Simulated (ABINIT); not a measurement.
The system is MgBr2.

```
Br Mg
1.0
     3.81000    0.00000    0.00000
    -1.90500    3.29956    0.00000
     0.00000    0.00000    6.26000
Br Mg
2 1
Direct
  0.66667 0.33333 0.75000
  0.33333 0.66667 0.25000
  0.00000 0.00000 0.00000
```

Base run:

```yaml
Program: ABINIT 10.8.3 (patched build)
Functional: PBEsol
Potentials_or_basis: PseudoDojo NC SR PBEsol v0.4.1 standard
Cutoff: 1143 eV
k_mesh: 8 × 8 × 5
Occupations: fermi-dirac, width 0.05 eV
Spin: no spin polarisation
```

Its results: band gap on the k mesh 4.12 eV, direct.

**Question.** The run is repeated on the same cell with these changes: functional from PBEsol to TB-mBJ; potentials or basis from PseudoDojo NC SR PBEsol v0.4.1 standard to JTH PAW LDA v2.0; cutoff from 1143 eV to 626 eV. What comes out?

**Answer.** Band gap on the k mesh 6.21 eV, direct.

Caveats: the constant c of TB-mBJ comes from the pseudo density here, which moves gaps by up to 0.3 eV between sets of potentials (some runs).

Not every run made on this cell is shown here.

Wall times with 3 atoms in the input: PBEsol band structure, 47 s; TB-mBJ band structure, 1.9 min. They ran on 4 MPI ranks of Intel Xeon 6975P-C (Granite Rapids). Launch command: `mpirun --bind-to none -np 4 abinit run.abi > log 2>&1`. This isn't a like-for-like benchmark. The hosts were shared with other jobs, which can slow a run.
